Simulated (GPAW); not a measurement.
Here is a GPAW 26.7.0 calculation.

The input run.py:

```python
from ase import Atoms
from ase.eos import EquationOfState
from ase.io import Trajectory
from ase.units import GPa
from gpaw import GPAW, PW

atoms = Atoms(['Ge', 'Fe', 'Fe', 'Fe'],
              cell=[[3.66050052, 0.0, 0.0],
                    [0.0, 3.66050052, 0.0],
                    [0.0, 0.0, 3.66050052]],
              scaled_positions=[[0.0, 0.0, 0.0],
                                [0.5, 0.0, 0.5],
                                [0.5, 0.5, 0.0],
                                [0.0, 0.5, 0.5]],
              pbc=True)
atoms.set_initial_magnetic_moments([0.0, 3.0, 3.0, 3.0])

traj = Trajectory('eos.traj', 'w')
volumes, energies = [], []
for x in [0.94, 0.96, 0.98, 1.0, 1.02, 1.04, 1.06]:
    a = atoms.copy()
    a.set_cell(atoms.cell * x**(1 / 3), scale_atoms=True)
    calc = GPAW(mode=PW(600),
                xc='LDA',
                kpts={'size': (7, 7, 7), 'gamma': True},
                occupations={'name': 'fermi-dirac', 'width': 0.05},
                nbands=30,
                convergence={'density': 1e-05, 'energy': 1e-05},
                maxiter=150,
                txt=f'eos-{x:.2f}.txt')
    a.calc = calc
    energies.append(a.get_potential_energy(force_consistent=True))
    volumes.append(a.get_volume())
    p = -a.get_stress()[:3].mean() / GPa
    calc.write(f'eos-{x:.2f}.gpw')
    traj.write(a)
    print(f'{x:.2f} {volumes[-1]:10.4f} A^3 {energies[-1]:14.6f} eV {p:9.3f} GPa', flush=True)

v0, e0, B = EquationOfState(volumes, energies, eos='birchmurnaghan').fit()
print(f'V0 = {v0:.4f} A^3, E0 = {e0:.6f} eV, B0 = {B / GPa:.2f} GPa')
```

Potentials or basis: the program's PAW data sets (release 1.2.1) made for this functional, pw.

Command:

```bash
$ OMP_NUM_THREADS=1 python run.py
```

(1) What does it give for the equilibrium volume?

(2) What does it give for the bulk modulus?

Answers

(1) 11.17 Å³/atom (rough: see the caveat).

(2) 242 GPa (rough).

Caveat: the minimum lies near or beyond the end of the volumes run.

Time and hardware: the LDA equation of state behind this (4 atoms in its input) took 4.6 min of wall time on one thread of Intel Xeon Platinum 8375C (Ice Lake). The host was shared, so the time is rough.
